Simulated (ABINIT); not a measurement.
A calculation with ABINIT 10.8.3 (patched build) of TaAs2 (ASE script, Cartesian positions):

File run.py:

```python
import json, os
import numpy as np
from ase.units import GPa
from ase.calculators.abinit import Abinit, AbinitProfile
from ase.io import read

atoms = read('TaAs2.xyz')

profile = AbinitProfile(command='mpirun --bind-to none -np 4 abinit', pp_paths=[os.path.abspath('pseudos')])
params = dict(
    pps='pawxml', xc='PBE',
    chksymtnons=0,
    tolsym=1e-06,
    ecut=517.0163,
    pawecutdg=1034.0327,
    pawxcdev=0,
    kptopt=1,
    ngkpt=[8, 8, 4],
    nshiftk=1,
    shiftk=[0.0, 0.0, 0.0],
    ixc=11,
    nband=52,
    occopt=3,
    tsmear=0.05,
    nstep=100,
    tolvrs=1e-09,
    prtwf=0,
    prtden=0,
)

atoms.calc = Abinit(profile=profile, directory='run', **params)
energy = atoms.get_potential_energy()
forces = atoms.get_forces()
stress = atoms.get_stress()
print(f'energy {energy:.6f} eV')
print('forces (eV/A)')
print(np.round(forces, 5))
print('stress (GPa, Voigt, tension positive)', np.round(stress / GPa, 4))
json.dump(dict(energy=energy, forces=forces.tolist(), stress=stress.tolist(), cell=atoms.cell.tolist(), frac=atoms.get_scaled_positions(wrap=False).tolist()), open('results.json', 'w'))
```

The input TaAs2.xyz:

```xyz
6
Lattice="4.6837495720 -1.7099525662 0.0000000000 4.6837495720 1.7099525662 0.0000000000 -3.8745662758 0.0000000000 6.7702717248" Properties=species:S:1:pos:R:3 pbc="T T T"
Ta     0.7152392102      0.0000000000      1.3280787757
Ta     4.7776936580      0.0000000000      5.4421929491
As     3.3895843048      0.0000000000      0.7170877504
As     2.1033485634      0.0000000000      6.0531839744
As     6.2289364733      0.0000000000      3.1966682202
As    -0.7360036051      0.0000000000      3.5736035046
```

Potentials or basis: JTH PAW PBE v2.0.

The run is started by

```console
$ python run.py
```

The cell is a database's computed one.

Q: Write the same calculation in another form: native input, structure from a POSCAR.

A: As run:

File run.abi:

```
# Pseudopotentials
pp_dirpath "./"
pseudos "Ta.GGA_PBE-JTH.xml, As.GGA_PBE-JTH.xml"

# Structure
structure "poscar:POSCAR"
natom 6
chkprim 0
chksymtnons 0
tolsym 1.0e-6

# Plane-wave basis
ecut 19.0
pawecutdg 38.0
pawxcdev 0

# k points
kptopt 1
ngkpt 8 8 4
nshiftk 1
shiftk 0.0 0.0 0.0

# Exchange and correlation
ixc 11

# Bands and occupations
nband 52
occopt 3
tsmear 0.05 eV

# SCF cycle
nstep 100
tolvrs 1.0e-9

# Output
iomode 3
prtwf 0
prtden 0
prteig 0
prtebands 0
```

The input POSCAR:

```
TaAs2
1.0
    4.6837495720     -1.7099525662      0.0000000000
    4.6837495720      1.7099525662      0.0000000000
   -3.8745662758      0.0000000000      6.7702717248
Ta As
2 4
Direct
    0.1574899400      0.1574899400      0.1961632900  Ta
    0.8425100600      0.8425100600      0.8038367100  Ta
    0.4056544000      0.4056544000      0.1059171300  As
    0.5943456000      0.5943456000      0.8940828700  As
    0.8602468100      0.8602468100      0.4721624700  As
    0.1397531900      0.1397531900      0.5278375300  As
```

Potentials or basis: JTH PAW PBE v2.0.

Run with:

```sh
$ mpirun --bind-to none -np 4 abinit run.abi > log 2>&1
```

Both were run:

|  | ASE script, Cartesian positions | native input, structure from a POSCAR |
| --- | --- | --- |
| Pressure | 2.1 GPa | 2.1 GPa |
| Largest force | 0.207 eV/Å | 0.207 eV/Å |
| Band gap on the k mesh | none (metal or under the smearing width) | none (metal or under the smearing width) |
| Valence electrons inside the program's atomic spheres | Ta 10.55; As 12.70, 12.69 | Ta 10.55; As 12.70, 12.69 |

Keys that steer only the numerical path or the files written may differ.

Of two timed runs behind this (PBE single point; inputs of 6 atoms), the shorter took 3.2 min of wall time and the longer 3.3 min, on 4 MPI ranks of Arm Neoverse V2. The hosts were shared with other jobs.
